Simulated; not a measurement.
The geometry is COD entry 1522977, unchecked; take it as a test cell. The listed cell was then made from it by scaling, straining or moving an atom.

An input for MnV: DFT, PBE, all-electron LAPW, scalar-relativistic.

```yaml
crystal:
  lattice:
    - [2.9475494348, 0.0, 0.0]
    - [0.0, 2.9475494348, 0.0]
    - [0.0, 0.0, 2.9475494348]
  atoms:
    - { symbol: Mn, position: [0.0, 0.0, 0.0], spin: 4.0 }
    - { symbol: V, position: [0.5, 0.5, 0.5], spin: 1.5 }
magnetization:
  spin_polarized: true
kpoints:
  mp_grid: { grid: [11, 11, 11] }
scf:
  occupations: { method: fermi_dirac, width: 0.05 }
hamiltonian:
  xc: pbe
  pseudopotentials: { kind: all_electron, lapw: { basis_error: 0.001 } }
output:
  forces: true
  stress: true
  eigenvalues: true
```

Set-up and iterations as logged by the program (the results part is left out, to be predicted):

```
LAPW: plane waves up to 8.564 Å⁻¹, error target 1.0e-3 eV per atom; small_component_spin mean_spin; V in spheres of 1.266 Å, 13 of its electrons in bands, Dirac shells []; Mn in spheres of 1.287 Å, 15 of its electrons in bands, Dirac shells []
Engine: dft
Pseudopotentials: kind: all_electron
Pseudopotential: Mn, LAPW, valence charge 15, Koelling and Harmon's equation, gaussian nucleus
Pseudopotential: V, LAPW, valence charge 13, Koelling and Harmon's equation, gaussian nucleus
Functional definition: PBE
  parameter kappa = 0.804
  parameter beta = 0.06672455060314922
  exchange = pbe_x(kappa = kappa, mu = beta*pi^2/3)
  correlation = pbe_c(beta = beta)
Crystal: 2 atoms, lattice volume = 25.608 Å³
Basis set: ecut = 279.40010327725827 eV, 257 PW (Γ), exchange–correlation at level 2
Bands: 21, of which v1, the nominal top of the filled ones, is band 14 counted from 1 (13 counted from 0)
Symmetry: 48 space group operations
Space group: Pm-3m (ITA 221), of the structure as read, at distance tolerance 2.9e-5 Å
Magnetic group: BNS 221.92 (UNI 1594), of the structure as read, at distance tolerance 2.9e-5 Å
k-points: 56 of 1331
Non-local potential: Mn, projectors of the file, none
Non-local potential: V, projectors of the file, none
Initial density: superposition of atomic densities (chi_scale 0.1, normalization cell)
Starting moments: Σ|m| = 5.5 μB on 2 of 2 sites
Initial wavefunctions: plane waves of lowest kinetic energy (no species holds an atomic orbital)
Functional: x = pbe(κ = 0.804, μ = 0.2195149727645171), c = pbe(β = 0.06672455060314922)
iter 1 solved again at ethr=7.55e-4 eV; its pass at ethr=1.00e-1 eV (dr2=2.11e-1 eV) is discarded
SCF iter   1: F=—  HF=-57361.798436 eV  |F-HF|=—  |Δ(HF+E_count)|=         —  Δρ=1.16e-1 (↑1.16e-1 ↓1.08e-1)  dr2=2.12e-1  dr2_m=2.87e0  β_m=0.30  ethr=7.55e-4  ⟨swp⟩=2.5  Hψ=15613  notcnv=0
Mixer restart at iter 1: flushing history
SCF iter   2: F=—  HF=-57361.072920 eV  |F-HF|=—  |Δ(HF+E_count)|=   7.26e-1  Δρ=8.04e-2 (↑8.04e-2 ↓7.73e-2)  dr2=9.87e-2  dr2_m=1.44e0  β_m=0.63  ethr=7.55e-4  ⟨swp⟩=2.5  Hψ=7424  notcnv=0
SCF iter   3: F=—  HF=-57361.069229 eV  |F-HF|=—  |Δ(HF+E_count)|=   3.69e-3  Δρ=2.99e-2 (↑2.99e-2 ↓1.23e-2)  dr2=2.22e-1  dr2_m=6.51e-2  β_m=0.50  ethr=3.53e-4  ⟨swp⟩=3.0  Hψ=8049  notcnv=0
SCF iter   4: F=—  HF=-57360.712740 eV  |F-HF|=—  |Δ(HF+E_count)|=   3.56e-1  Δρ=1.35e-2 (↑4.05e-3 ↓1.35e-2)  dr2=6.48e-2  dr2_m=1.45e-2  β_m=0.41  ethr=3.53e-4  ⟨swp⟩=3.0  Hψ=7864  notcnv=0
iter 5 solved again at ethr=9.21e-6 eV; its pass at ethr=2.31e-4 eV (dr2=2.58e-3 eV) is discarded
SCF iter   5: F=—  HF=-57360.697139 eV  |F-HF|=—  |Δ(HF+E_count)|=         —  Δρ=5.75e-3 (↑5.75e-3 ↓4.31e-3)  dr2=2.58e-3  dr2_m=5.22e-3  β_m=0.71  ethr=9.21e-6  ⟨swp⟩=2.0  Hψ=11768  notcnv=0
the basis was enlarged: its passes take 711.7 KiB over the memory plan, 2 of 2 planned eigensolver slots
SCF iter   6: F=—  HF=-57360.711312 eV  |F-HF|=—  |Δ(HF+E_count)|=   1.42e-2  Δρ=8.07e-3 (↑4.64e-3 ↓8.07e-3)  dr2=7.23e-3  dr2_m=8.95e-3  β_m=0.84  ethr=9.21e-6  ⟨swp⟩=2.9  Hψ=7087  notcnv=0
SCF iter   7: F=—  HF=-57360.707168 eV  |F-HF|=—  |Δ(HF+E_count)|=   4.14e-3  Δρ=6.04e-3 (↑1.54e-3 ↓6.04e-3)  dr2=8.84e-3  dr2_m=3.29e-3  β_m=0.61  ethr=9.21e-6  ⟨swp⟩=2.9  Hψ=7368  notcnv=0
SCF iter   8: F=—  HF=-57360.708626 eV  |F-HF|=—  |Δ(HF+E_count)|=   1.46e-3  Δρ=1.81e-3 (↑1.81e-3 ↓8.73e-4)  dr2=4.49e-4  dr2_m=4.07e-4  β_m=0.96  ethr=9.21e-6  ⟨swp⟩=2.5  Hψ=7199  notcnv=0
SCF iter   9: F=—  HF=-57360.708269 eV  |F-HF|=—  |Δ(HF+E_count)|=   3.57e-4  Δρ=2.11e-3 (↑1.66e-3 ↓2.11e-3)  dr2=1.12e-4  dr2_m=8.18e-4  β_m=0.98  ethr=1.60e-6  ⟨swp⟩=3.0  Hψ=7648  notcnv=0
SCF iter  10: F=—  HF=-57360.708867 eV  |F-HF|=—  |Δ(HF+E_count)|=   5.99e-4  Δρ=1.05e-3 (↑6.23e-4 ↓1.05e-3)  dr2=1.03e-4  dr2_m=1.60e-4  β_m=0.90  ethr=4.01e-7  ⟨swp⟩=3.0  Hψ=7222  notcnv=0
SCF iter  11: F=—  HF=-57360.708967 eV  |F-HF|=—  |Δ(HF+E_count)|=   1.00e-4  Δρ=2.66e-4 (↑2.17e-4 ↓2.66e-4)  dr2=2.04e-6  dr2_m=1.34e-5  β_m=0.95  ethr=3.66e-7  ⟨swp⟩=3.0  Hψ=7070  notcnv=0
SCF iter  12: F=—  HF=-57360.708975 eV  |F-HF|=—  |Δ(HF+E_count)|=   7.98e-6  Δρ=3.88e-5 (↑2.68e-5 ↓3.88e-5)  dr2=1.15e-6  dr2_m=4.12e-8  β_m=0.97  ethr=7.28e-9  ⟨swp⟩=3.0  Hψ=7228  notcnv=0
SCF iter  13: F=—  HF=-57360.708977 eV  |F-HF|=—  |Δ(HF+E_count)|=   1.89e-6  Δρ=9.71e-6 (↑7.16e-6 ↓9.71e-6)  dr2=5.27e-8  dr2_m=3.41e-9  β_m=0.99  ethr=4.10e-9  ⟨swp⟩=2.0  Hψ=6524  notcnv=0
SCF iter  14: F=—  HF=-57360.708977 eV  |F-HF|=—  |Δ(HF+E_count)|=   8.89e-8  Δρ=4.00e-6 (↑4.00e-6 ↓2.04e-6)  dr2=8.82e-9  dr2_m=1.08e-9  β_m=0.83  ethr=1.88e-10  ⟨swp⟩=2.5  Hψ=6612  notcnv=0
SCF iter  15: F=—  HF=-57360.708977 eV  |F-HF|=—  |Δ(HF+E_count)|=   2.44e-9  Δρ=1.91e-6 (↑1.91e-6 ↓7.82e-7)  dr2=5.31e-10  dr2_m=4.21e-10  β_m=0.91  ethr=3.15e-11  ⟨swp⟩=2.0  Hψ=6524  notcnv=0
SCF iter  16: F=—  HF=-57360.708977 eV  |F-HF|=—  |Δ(HF+E_count)|=  6.40e-10  Δρ=1.91e-7 (↑9.69e-8 ↓1.91e-7)  dr2=4.73e-12  dr2_m=4.54e-12  β_m=0.96  ethr=1.89e-12  ⟨swp⟩=3.0  Hψ=7056  notcnv=0
SCF iter  17: F=-57360.708977 eV  HF=-57360.708977 eV  |F-HF|=4.22e-10  |Δ(HF+E_count)|=  3.64e-11  Δρ=2.89e-7 (↑2.57e-7 ↓2.89e-7)  dr2=1.26e-10  dr2_m=9.26e-14  ethr=1.00e-12  ⟨swp⟩=2.0  Hψ=6524  notcnv=0
```

What pressure will this run report?

-16.16 GPa (positive in compression).

What moment will the cell end with?

0.00 μB.

Time and hardware: the run behind this (2 atoms in its input) took 44 s (wall time) on one thread (processor not recorded). The program was a development build.
